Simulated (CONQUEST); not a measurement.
The system is GaSb.

```
Sb Ga
1.0
     4.32608    0.00000    0.00000
     0.00000    4.32608    0.00000
     0.00000    0.00000    6.11800
Sb Ga
2 2
Cartesian
  0.0000 2.1630 1.5295
  2.1630 0.0000 4.5885
  0.0000 0.0000 0.0000
  2.1630 2.1630 3.0590
```

```yaml
Program: CONQUEST 1.3
Task: single point
Functional: PBE
Potentials_or_basis: PseudoDojo NC PBE, SZP, grid cutoff 120 Ha
k_mesh: 6 × 6 × 5
Occupations: fermi-dirac, width 0.05 eV
Spin: no spin polarisation
```

On this cell: pressure 5.0 GPa; largest force zero by symmetry; band gap on the k mesh 0.31 eV.

The same run follows on a disturbed copy (atoms moved at random, drawn with an rms of 0.05 Å):

```
Sb Ga
1.0
     4.32608    0.00000    0.00000
     0.00000    4.32608    0.00000
     0.00000    0.00000    6.11800
Sb Ga
2 2
Direct
  0.49801 0.00391 0.74559
  0.99801 0.50391 0.24559
  0.00478 0.99357 0.00356
  0.50478 0.49357 0.50356
```

What does the disturbed cell give?

The energy moves by +13.5 meV/atom; pressure 5.2 GPa; largest force 0.757 eV/Å; band gap on the k mesh 0.11 eV.

Forces on the atoms (eV/Å):
```
Sb   0.249 -0.505  0.505
Sb   0.249 -0.505  0.505
Ga  -0.250  0.512 -0.499
Ga  -0.250  0.512 -0.499
```

Caveats: the atomic basis is small; spin-orbit coupling is left out, which moves the levels of the heavy elements; an odd mesh through Γ misses points on the zone boundary, where band edges often lie; the basis of atomic orbitals isn't converged, which shifts pressures, moduli and gaps; the run breaks the cell's symmetry a little (some runs).

Timing: of two timed runs behind this (PBE single point), the shorter took 30 s of wall time and the longer 32 s, on one thread of Intel Xeon 6975P-C (Granite Rapids). Launch command: `Conquest`. The hosts were shared with other jobs.
